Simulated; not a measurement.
# CuTe: short molecular dynamics of a 16-atom cell, part 3 of 3

How do the atoms of CuTe (Pmmn) move when started on their sites? Runs: PBEsol, 30 steps of 2 fs under a Langevin thermostat and barostat at 300 K; PBE, 40 steps of 2 fs under a Langevin thermostat and barostat at 1300 K. The cell is a 2×2×1 supercell of the structure relaxed with r2SCAN+rVV10.

Plane waves.

## (8) Frames from the trajectory

Extended XYZ, with forces in eV/Å:

```xyz
16
Lattice="6.300 0.000 0.000 0.000 7.991 0.000 0.000 0.000 7.173" Properties=species:S:1:pos:R:3:forces:R:3 pbc="T T T" time_fs=10.0 T=1185 dE=0.1378
Cu    0.009    1.956    3.311   -0.070    0.137   -0.029
Cu    1.592   -0.004    3.917   -0.045    0.214   -0.309
Te   -0.010   -0.016    1.625    0.101    0.365   -0.146
Te    1.573    2.016    5.512   -0.006    0.028    0.177
Cu   -0.029    6.048    3.211    0.034   -0.339    0.368
Cu    1.575    4.045    3.906   -0.010   -0.190   -0.322
Te    0.005    3.991    1.653    0.079   -0.138   -0.037
Te    1.556    6.028    5.482   -0.112   -0.153    0.500
Cu    3.125    2.018    3.302    0.075    0.068   -0.009
Cu    4.630   -0.036    3.816    0.287    0.391    0.326
Te    3.139   -0.013    1.656   -0.146    0.180   -0.354
Te    4.724    1.942    5.557    0.003    0.205   -0.424
Cu    3.167    6.038    3.318   -0.080   -0.677   -0.239
Cu    4.795    4.023    3.881   -0.134   -0.217    0.093
Te    3.175    3.969    1.597   -0.116    0.218    0.486
Te    4.703    6.019    5.540    0.140   -0.092   -0.079
16
Lattice="6.315 0.000 0.000 0.000 8.011 0.000 0.000 0.000 7.190" Properties=species:S:1:pos:R:3:forces:R:3 pbc="T T T" time_fs=20.0 T=1115 dE=0.4514
Cu   -0.004    1.942    3.338   -0.114    0.091   -0.029
Cu    1.610   -0.013    3.956   -0.034    0.588   -0.616
Te   -0.008   -0.028    1.622    0.105    0.883   -0.408
Te    1.594    2.045    5.500    0.017   -0.033    0.245
Cu   -0.036    6.113    3.140    0.019   -0.826    0.806
Cu    1.570    4.100    3.936    0.009   -0.399   -0.540
Te    0.029    3.992    1.678    0.082   -0.211   -0.159
Te    1.541    6.076    5.452   -0.179   -0.371    0.970
Cu    3.118    2.043    3.285    0.135    0.014    0.093
Cu    4.571   -0.067    3.771    0.593    0.769    0.610
Te    3.119   -0.035    1.657   -0.195    0.314   -0.560
Te    4.752    1.867    5.613   -0.039    0.410   -0.833
Cu    3.197    6.068    3.328   -0.206   -1.174   -0.359
Cu    4.879    4.047    3.895   -0.246   -0.297    0.192
Te    3.206    3.944    1.559   -0.157    0.391    0.761
Te    4.697    6.048    5.554    0.212   -0.148   -0.172
16
Lattice="6.345 0.000 0.000 0.000 8.049 0.000 0.000 0.000 7.224" Properties=species:S:1:pos:R:3:forces:R:3 pbc="T T T" time_fs=32.0 T=792 dE=0.7922
Cu   -0.021    1.925    3.377   -0.136    0.051   -0.011
Cu    1.667   -0.019    4.005   -0.012    0.939   -0.865
Te   -0.012   -0.035    1.622    0.042    1.238   -0.562
Te    1.625    2.084    5.508    0.093   -0.099    0.123
Cu   -0.035    6.183    3.110    0.022   -1.282    1.071
Cu    1.567    4.165    3.950   -0.011   -0.618   -0.558
Te    0.081    3.983    1.700   -0.107   -0.140   -0.133
Te    1.541    6.131    5.453   -0.315   -0.630    1.242
Cu    3.122    2.080    3.253    0.153   -0.136    0.244
Cu    4.539   -0.102    3.735    0.741    0.966    0.762
Te    3.079   -0.055    1.650   -0.109    0.326   -0.510
Te    4.806    1.769    5.679   -0.122    0.577   -1.105
Cu    3.216    6.069    3.335   -0.219   -1.284   -0.462
Cu    4.981    4.076    3.935   -0.286   -0.323    0.140
Te    3.236    3.933    1.516   -0.070    0.511    0.949
Te    4.685    6.065    5.585    0.337   -0.096   -0.326
16
Lattice="6.376 0.000 0.000 0.000 8.089 0.000 0.000 0.000 7.260" Properties=species:S:1:pos:R:3:forces:R:3 pbc="T T T" time_fs=42.0 T=867 dE=0.9237
Cu   -0.031    1.900    3.410   -0.158    0.153    0.029
Cu    1.722   -0.015    3.998   -0.034    0.895   -0.714
Te   -0.009   -0.027    1.632   -0.076    1.059   -0.387
Te    1.653    2.117    5.522    0.108   -0.206   -0.040
Cu   -0.046    6.206    3.119   -0.005   -1.062    0.954
Cu    1.565    4.227    3.963   -0.053   -0.923   -0.601
Te    0.111    3.994    1.711   -0.196   -0.173   -0.053
Te    1.534    6.165    5.454   -0.411   -0.380    1.300
Cu    3.113    2.116    3.241    0.138   -0.267    0.303
Cu    4.507   -0.109    3.724    0.801    0.917    0.781
Te    3.059   -0.064    1.633    0.046    0.253   -0.300
Te    4.854    1.707    5.733   -0.150    0.629   -1.229
Cu    3.231    6.064    3.361   -0.125   -1.105   -0.591
Cu    5.050    4.109    3.962   -0.279   -0.364    0.104
Te    3.273    3.943    1.515   -0.058    0.589    0.948
Te    4.667    6.074    5.629    0.453   -0.014   -0.505
16
Lattice="6.411 0.000 0.000 0.000 8.132 0.000 0.000 0.000 7.299" Properties=species:S:1:pos:R:3:forces:R:3 pbc="T T T" time_fs=52.0 T=949 dE=0.9722
Cu   -0.039    1.871    3.465   -0.169    0.241    0.008
Cu    1.762   -0.013    3.996    0.005    0.783   -0.574
Te   -0.017   -0.005    1.641   -0.160    0.558    0.048
Te    1.659    2.155    5.550    0.204   -0.359   -0.194
Cu   -0.052    6.219    3.173   -0.004   -0.491    0.524
Cu    1.561    4.258    3.972   -0.080   -1.004   -0.567
Te    0.128    4.003    1.722   -0.186   -0.157    0.001
Te    1.514    6.194    5.464   -0.379   -0.198    1.190
Cu    3.106    2.155    3.233    0.058   -0.532    0.450
Cu    4.497   -0.077    3.752    0.579    0.563    0.549
Te    3.041   -0.085    1.614    0.230    0.206    0.109
Te    4.911    1.641    5.801   -0.214    0.657   -1.240
Cu    3.265    6.035    3.384    0.045   -0.608   -0.565
Cu    5.136    4.153    3.960   -0.360   -0.374    0.193
Te    3.321    3.948    1.542   -0.082    0.743    0.772
Te    4.650    6.096    5.678    0.515   -0.029   -0.703
16
Lattice="6.446 0.000 0.000 0.000 8.177 0.000 0.000 0.000 7.339" Properties=species:S:1:pos:R:3:forces:R:3 pbc="T T T" time_fs=62.0 T=889 dE=1.0771
Cu   -0.035    1.863    3.505   -0.184    0.298    0.061
Cu    1.788    0.000    3.984    0.053    0.643   -0.429
Te   -0.022    0.030    1.655   -0.273    0.108    0.358
Te    1.667    2.190    5.581    0.230   -0.462   -0.320
Cu   -0.054    6.244    3.256   -0.018   -0.021    0.081
Cu    1.548    4.264    3.959   -0.043   -0.832   -0.321
Te    0.139    4.023    1.743   -0.182   -0.123   -0.070
Te    1.481    6.239    5.469   -0.227   -0.244    1.014
Cu    3.096    2.172    3.226   -0.021   -0.746    0.571
Cu    4.520   -0.048    3.792    0.302    0.309    0.247
Te    3.010   -0.103    1.590    0.469    0.178    0.523
Te    4.959    1.576    5.880   -0.203    0.675   -1.238
Cu    3.298    6.009    3.425    0.130   -0.184   -0.536
Cu    5.206    4.191    3.960   -0.457   -0.365    0.282
Te    3.368    3.960    1.588   -0.096    0.885    0.570
Te    4.645    6.149    5.714    0.520   -0.119   -0.793
```

## (9) Summary of results

This closing draws on all 3 parts. Changes of volume or cell count from the first structure of part 1.

| quantity | value |
| --- | --- |
| run 1: length | 30 steps of 2 fs |
| run 1: temperature, first and last step | 281 and 232 K |
| run 1: temperature, second half | mean 169 K, from 140 to 232 K |
| run 1: potential energy, second half | +17 meV/atom from this run's first step |
| run 1: largest change of the conserved energy | 0.02 meV/atom |
| run 1: volume, first and last step | 22.54 and 22.57 Å³/atom |
| run 1: mean square displacement, second half | Cu 0.012, Te 0.005 Å² |
| run 2: length | 31 steps of 2 fs, cut short |
| run 2: temperature, first and last step | 1219 and 889 K |
| run 2: temperature, second half | mean 875 K, from 710 to 1014 K |
| run 2: potential energy, second half | +59 meV/atom from this run's first step |
| run 2: largest change of the conserved energy | 0.07 meV/atom |
| run 2: volume, first and last step | 22.54 and 24.17 Å³/atom |
| run 2: mean square displacement, second half | Cu 0.051, Te 0.040 Å² |

Run 1: Against a set 300 K the second half averages 169 K, going from 144 to 232 K over that half; 17 meV/atom has gone into potential energy, and a thermostat that acts over some 100 fs has not made it up in 60 fs. The conserved energy strays from its start by at most 0.02 meV/atom, under 0.1 % of the mean kinetic energy, so a step of 2 fs is short enough over this time. No atom gets farther than 0.20 Å from its start, with the drift of the whole removed, against a typical distance of 2.6 Å between sites at the start. The volume changes by +0.1 % from first to last step. Run 2: Against a set 1300 K the second half averages 875 K, going from 792 to 889 K over that half; 59 meV/atom has gone into potential energy, and a thermostat that acts over some 100 fs has not made it up in 62 fs. The conserved energy strays from its start by at most 0.07 meV/atom, under 0.1 % of the mean kinetic energy, which is good for a step of 2 fs. No atom gets farther than 0.51 Å from its start, with the drift of the whole removed, against a typical distance of 2.6 Å between sites at the start. The volume changes by +7.3 % from first to last step, and is still moving at the end, so it is no equilibrium value. The run was cut short, and these figures cover the steps done. 62 fs on 16 atoms is far too short and small for converged averages.

Run times: of two timed runs behind this (inputs of 16 atoms; 1 unconverged or failed), the shorter lasted 6.8 min of wall time and the longer 7.6 min, on 4 threads (processor not recorded). Launch command: `dft run input.yaml --threads 4 --pin off --max-ram 3686MiB --backend cpu --events-out ev --progress --plain --runs-dir out`. The program was a development build.
